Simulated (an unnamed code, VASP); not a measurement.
# Cross-check of Ga2O3 (C2/m) between VASP and the unnamed code, part 2 of 2

One calculation is typed for both programs; each brings its own data sets. How far apart do they land? Of the first pair: The structure shown is the start of the unnamed-code relaxation below; VASP solves that cell, so the two are compared at the walk's first step.

VASP 6.6.1 and the unnamed code.

So far: The structure; the unnamed code: relaxation, PBEsol.

### 3. VASP: single point, PBEsol, start cell, pair 1

Level of this step: PBEsol; plane waves and PAW (Ga_d, O) (VASP).

The same cell, functional, mesh and smearing now go to VASP, with its own data sets.

Lines of VASP's logs that name or quote its potential files are left out.

INCAR reads:

```
SYSTEM = Ga2O3
PREC = Accurate
ENCUT = 520
EDIFF = 1E-06
NELM = 120
ISMEAR = -1
SIGMA = 0.01
LREAL = Auto
ALGO = Normal
GGA = PS
NBANDS = 1020
LORBIT = 11
LWAVE = .FALSE.
LCHARG = .FALSE.
ISIF = 2
LASPH = .TRUE.
GGA_COMPAT = .FALSE.
EFERMI = MIDGAP
```

POSCAR reads:

```
Ga2O3
1.0
    0.0000000000     15.2364910042      0.0000000000
   -2.7604537593      0.0000000000     11.2879152185
   12.2779581966     -3.0472982008      0.0078688676
Ga O
80 120
Direct
    0.0645262755      0.3444672090      0.3410083122
    0.1292985181      0.1613012837      0.1581911832
    0.1800632688      0.0976071425      0.4090615005
    0.0151824163      0.3983258462      0.0929763778
    0.0715042283      0.3441157578      0.8451662297
    0.1319649387      0.1621018937      0.6617936510
    0.1856182711      0.1005352901      0.9106988996
    0.0143152383      0.3976265608      0.5877711602
    0.0697613150      0.8477470302      0.3435560220
    0.1321738655      0.6525362423      0.1558317835
    0.1829722024      0.6061122921      0.4137613823
    0.0207958528      0.8976196142      0.0947907966
    0.0643630009      0.8416419141      0.8409634094
    0.1302384378      0.6569729710      0.6538174653
    0.1786236344      0.5992112370      0.9091979899
    0.0219469529      0.8966525558      0.5924574593
    0.2691745205      0.3381761249      0.3426888647
    0.3299534913      0.1613021352      0.1569696732
    0.3824584684      0.1003502871      0.4135876867
    0.2163429905      0.3976162129      0.0942828727
    0.2652600486      0.3457121772      0.8425930691
    0.3280021696      0.1552843466      0.6561885233
    0.3818776009      0.1062961077      0.9071887452
    0.2179658233      0.4018784567      0.5884013271
    0.2645955529      0.8409270420      0.3414525565
    0.3287836727      0.6543056138      0.1593245685
    0.3791364643      0.5996472909      0.4107603673
    0.2161081961      0.9020512176      0.0917962626
    0.2664421155      0.8418223027      0.8363615005
    0.3283381517      0.6551088353      0.6591810721
[... 164 atom lines left out ...]
    0.8988777816      0.8695204455      0.4990464118
    0.8977590527      0.6326365886      0.9978339927
    0.9686389094      0.7212577392      0.8265216802
    0.8349760695      0.7770017047      0.6698082161
    0.8371204136      0.5554396817      0.6664190761
    0.9686495442      0.9499919556      0.8351070024
```

KPOINTS reads:

```
Automatic mesh
0
Gamma
1 1 1
0 0 0
```

Potentials, in the order of the species: Ga_d and O (PBE family, release 64).

Run with:

```sh
$ export OMP_NUM_THREADS=3
$ mpirun -np 1 vasp_gam
```

Numbers of over 12 decimals in the logs are rounded to 6 here.

Log:

```text
[banner, memory and clock lines left out]
running    1 mpi-ranks, on    1 nodes
[...]
Offloading initialized ...    1 GPUs detected
[...]
|                                                                             |
|               ----> ADVICE to this user running VASP <----                  |
|                                                                             |
|     You enforced a specific xc type in the INCAR file but a different       |
|     [... a line on the potential file left out ...]
|     I HOPE YOU KNOW WHAT YOU ARE DOING!                                     |
|                                                                             |

 LDA part: xc-table for (Slater+PW92), standard interpolation
 POSCAR, INCAR and KPOINTS ok, starting setup
[...]
entering main loop
       N       E                     dE             d eps       ncg     rms          rms(c)
DAV:   1     0.542922009088E+05    0.54292E+05   -0.63119E+05  2168   0.352E+03
DAV:   2     0.131231309082E+05   -0.41169E+05   -0.39566E+05  2040   0.101E+03
DAV:   3     0.774349712255E+03   -0.12349E+05   -0.11520E+05  2704   0.386E+02
DAV:   4    -0.128427613393E+04   -0.20586E+04   -0.20134E+04  2576   0.164E+02
[...]
DAV:  21    -0.127103069629E+04   -0.15269E-04   -0.20173E-04  2360   0.438E-02    0.701E-03
DAV:  22    -0.127103070078E+04   -0.44927E-05   -0.54197E-05  2184   0.199E-02    0.552E-03
DAV:  23    -0.127103070113E+04   -0.34073E-06   -0.26023E-06  1536   0.163E-02
   1 F= -.12710307E+04 E0= -.12710307E+04  d E =0.000000E+00
```

From OUTCAR (step 3):

```text
  FREE ENERGIE OF THE ION-ELECTRON SYSTEM (eV)
  ---------------------------------------------------
  free  energy   TOTEN  =     -1271.0307011255 eV

  energy  without entropy=    -1271.0307011255  energy(sigma->0) =    -1271.03070113
```

The run ends at a pressure of 1.21 GPa, with forces up to 2.9 eV/Å.

### 4. Differences

Known differences besides the potentials themselves: the cutoff is 420 eV in the unnamed code and 520 eV in VASP (PREC = Accurate, projectors in real space); the unnamed code makes its cores anew for this functional, VASP keeps those of its PBE data sets. Total energies have different zeros and are not compared.

Forces on 10 of the 200 atoms, those with the largest forces and the largest differences (eV/Å; atoms numbered as in POSCAR):

| atom | unnamed code x, y, z | VASP x, y, z |
| --- | --- | --- |
| Ga39 | -0.696, -2.114, -1.064 | -0.713, -2.119, -1.059 |
| Ga51 | -1.625, -1.535, -1.158 | -1.609, -1.524, -1.166 |
| Ga68 | 0.268, -2.146, -0.794 | 0.273, -2.133, -0.788 |
| Ga75 | -1.020, -2.207, -0.879 | -1.013, -2.200, -0.879 |
| O120 | -0.641, -0.524, 1.229 | -0.662, -0.526, 1.254 |
| O153 | -1.200, 2.605, 0.145 | -1.195, 2.593, 0.150 |
| O178 | 1.165, 1.957, 0.377 | 1.164, 1.943, 0.374 |
| O185 | 0.448, -0.151, -0.686 | 0.477, -0.155, -0.702 |
| O193 | -0.105, -0.531, 0.825 | -0.104, -0.539, 0.791 |
| O195 | 1.588, 1.494, 0.435 | 1.597, 1.481, 0.444 |

The forces differ by 10 meV/Å r.m.s., which is 1.3 % of the r.m.s. force of 0.770 eV/Å (both taken over all components).

### 5. The unnamed code: relaxation, PBEsol

This run makes the geometry at which the two programs are then compared.

The structure compared here is the end of the unnamed-code relaxation.

This is the run of step 2 again, met here at its other cell.

### 6. VASP: single point, PBEsol, relaxed atoms in a fixed cell, pair 2

The same cell, functional, mesh and smearing now go to VASP, with its own data sets.

INCAR is that of step 3.

POSCAR reads:

```
Ga2O3
1.0
    0.0000000000     15.2364910042      0.0000000000
   -2.7604537593      0.0000000000     11.2879152185
   12.2779581966     -3.0472982008      0.0078688676
Ga O
80 120
Direct
    0.0681700000      0.3427500000      0.3409500000
    0.1317000000      0.1571800000      0.1585000000
    0.1818800000      0.1023500000      0.4093400000
    0.0180100000      0.3975900000      0.0901200000
    0.0681900000      0.3427600000      0.8409600000
    0.1317100000      0.1572000000      0.6585100000
    0.1818800000      0.1023400000      0.9093300000
    0.0180000000      0.3975900000      0.5901100000
    0.0682000000      0.8427700000      0.3409500000
    0.1317000000      0.6571900000      0.1584800000
    0.1818600000      0.6023500000      0.4093200000
    0.0180300000      0.8975900000      0.0901100000
    0.0681700000      0.8427500000      0.8409200000
    0.1316900000      0.6571900000      0.6584800000
    0.1818800000      0.6023600000      0.9093200000
    0.0180400000      0.8976000000      0.5901200000
    0.2681700000      0.3427500000      0.3409500000
    0.3317000000      0.1572100000      0.1585000000
    0.3818800000      0.1023600000      0.4093400000
    0.2180100000      0.3975900000      0.0901200000
    0.2681700000      0.3427700000      0.8409400000
    0.3317100000      0.1571800000      0.6585000000
    0.3818700000      0.1023600000      0.9093200000
    0.2180100000      0.3975900000      0.5901100000
    0.2681900000      0.8427500000      0.3409400000
    0.3316900000      0.6571900000      0.1584800000
    0.3818600000      0.6023700000      0.4093200000
    0.2180000000      0.8976100000      0.0901000000
    0.2681700000      0.8427600000      0.8409400000
    0.3316900000      0.6571900000      0.6584900000
[... 164 atom lines left out ...]
    0.9007100000      0.8719300000      0.5034500000
    0.8992000000      0.6280800000      0.9959700000
    0.9652700000      0.7184200000      0.8263200000
    0.8346200000      0.7815300000      0.6730600000
    0.8329500000      0.5546500000      0.6647400000
    0.9669200000      0.9453000000      0.8346300000
```

KPOINTS is that of step 3.

Log:

```text
[banner, memory and clock lines left out]
running    1 mpi-ranks, on    1 nodes
[...]
Offloading initialized ...    1 GPUs detected
[...]
[... a notice as in an earlier step ...]

 LDA part: xc-table for (Slater+PW92), standard interpolation
 POSCAR, INCAR and KPOINTS ok, starting setup
[...]
entering main loop
       N       E                     dE             d eps       ncg     rms          rms(c)
DAV:   1     0.532539519220E+05    0.53254E+05   -0.64930E+05  2232   0.350E+03
DAV:   2     0.129209608329E+05   -0.40333E+05   -0.38725E+05  2040   0.989E+02
DAV:   3     0.754916065991E+03   -0.12166E+05   -0.11348E+05  2688   0.383E+02
DAV:   4    -0.129401182757E+04   -0.20489E+04   -0.20033E+04  2616   0.162E+02
[...]
DAV:  18    -0.127722981903E+04    0.20518E-08   -0.26863E-05  2752   0.177E-02    0.201E-02
DAV:  19    -0.127722981285E+04    0.61880E-05   -0.28222E-05  2568   0.198E-02    0.451E-03
DAV:  20    -0.127722981330E+04   -0.45143E-06   -0.76477E-06  2128   0.941E-03
   1 F= -.12772298E+04 E0= -.12772298E+04  d E =0.000000E+00
```

Parts of OUTCAR (step 6):

```text
  FREE ENERGIE OF THE ION-ELECTRON SYSTEM (eV)
  ---------------------------------------------------
  free  energy   TOTEN  =     -1277.2298132968 eV

  energy  without entropy=    -1277.2298132968  energy(sigma->0) =    -1277.22981330
```

The run ends at a pressure of 0.27 GPa, with forces up to 0.023 eV/Å.

### 7. Comparison

Compared:

| quantity | unnamed code | VASP | difference |
| --- | --- | --- | --- |
| gap on the k mesh (eV) | 2.238 | 2.234 | +0.003 |

A gap on the mesh is an upper bound, since the band edges may lie between its points.

### 8. What came out

```
r.m.s. force difference (single point, PBEsol, start cell, pair 1)                            : 1.3 % of the r.m.s. force
difference in gap on the k mesh (single point, PBEsol, relaxed atoms in a fixed cell, pair 2) : 0.0034 eV
```

The r.m.s. force difference is 1.3 % of the r.m.s. force (single point, PBEsol, start cell, pair 1), within the 3 % picked in this series as the mark of a large difference. How closely two codes agree says nothing of how well the functional describes the real material.

[Lines on the potential files, build, host, timing and source positions are cut from VASP's logs without a mark.]

[Logs are printed without paths, hosts, clocks, repeated set-up lines and the standing remarks that a program may print on its own settings, such as how far it seeks lower states.]

[Hosts, paths, dates, database ids (printed as entryN), source tags and the programs' standing remarks are cut or masked in the printed files.]

[VASP runs that did not converge can be left out without a line of their own.]
